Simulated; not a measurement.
Does relaxation matter for the field gradients of P3Pb5ClO12?

Start: a structure deposited in the COD, taken as it stands.

```cif
data_P3Pb5ClO12
_symmetry_space_group_name_H-M 'P6_3/m'
_symmetry_Int_Tables_number 176
_cell_length_a 9.9764
_cell_length_b 9.9764
_cell_length_c 7.3511
_cell_angle_alpha 90.000
_cell_angle_beta 90.000
_cell_angle_gamma 120.000
loop_
_atom_site_label
_atom_site_type_symbol
_atom_site_symmetry_multiplicity
_atom_site_Wyckoff_symbol
_atom_site_fract_x
_atom_site_fract_y
_atom_site_fract_z
P P 6 h 0.4104 0.3787 0.2500
Pb7 Pb 4 f 0.3333 0.6667 0.0048
Pb11 Pb 6 h 0.2543 0.0054 0.2500
Cl Cl 2 b 0.0000 0.0000 0.0000
O19 O 6 h 0.3430 0.4900 0.2500
O25 O 6 h 0.5900 0.4750 0.2500
O31 O 12 i 0.3590 0.2740 0.0840
```

One atom of each set is listed.

Level of theory: DFT, PBE, plane waves and PAW, scalar-relativistic, 420 eV cutoff, Γ-centred 3×3×3 k-points, Fermi–Dirac smearing 0.02 eV.

The largest force at the start is 1.8 eV/Å. Relaxing the ions at fixed cell moves them by 0.077 Å at most (atom 21, O) and 0.046 Å rms.

```tsv
site	moved (Å)	first shell before	first shell after	V_zz before (10²¹ V/m²)	η before
P	0.033	4 O at 1.52–1.56 Å	4 O at 1.55–1.57 Å	1.38	0.48
Pb7	0.012	9 O at 2.56–2.89 Å	9 O at 2.59–2.87 Å	-7.05	0.00
Pb11	0.028	5 O at 2.35–2.66 Å, 2 Cl at 3.11 Å; also 1 O at 3.08 Å	6 O at 2.39–3.00 Å, 2 Cl at 3.09 Å	-17.05	0.50
Cl	0.000	6 Pb at 3.11 Å	6 Pb at 3.09 Å	2.08	0.00
O19	0.077	1 P at 1.56 Å	1 P at 1.55 Å	8.48	0.15
O25	0.009	1 P at 1.55 Å	1 P at 1.57 Å	7.33	0.42
O31	0.059	1 P at 1.52 Å	1 P at 1.56 Å	6.92	0.22
```

Question: How do the gradients change?

Answer: 

```csv
site,V_zz after,η after,change of V_zz
P,1.13,0.39,-0.25
Pb7,-5.20,0.00,+1.85
Pb11,-12.39,0.71,+4.66
Cl,2.60,0.00,+0.52
O19,8.52,0.07,+0.04
O25,7.77,0.42,+0.44
O31,7.84,0.22,+0.92
```

The largest change of V_zz is on Pb11, from -17.05 to -12.39. In per cent, |V_zz| changes by -18 on P, -27 to -26 on Pb, +25 on Cl, 0 to +13 on O (all sites that start above 0.5). Where |V_zz| stays above 0.1 and the axes keep their order, η moves most on Pb11, from 0.50 to 0.71. On P V_xx and V_yy change places (or their axes turn by over 50°), so the two values of η hide a larger change.

Spin–orbit coupling is left out, which by the program's warning shifts gradients at and beside heavy atoms such as Pb by some per cent, and by up to a factor of two.

Of two timed runs behind this (inputs of 42 atoms), the shorter took 2 min of wall time and the longer 9.4 min, on one thread of Arm Neoverse V1. Launch command: `dft run input.yaml --threads 1 --pin off --max-ram 3072MiB --backend cpu --events-out ev --progress --plain --runs-dir out`. The hosts were shared, and the program was a development build.
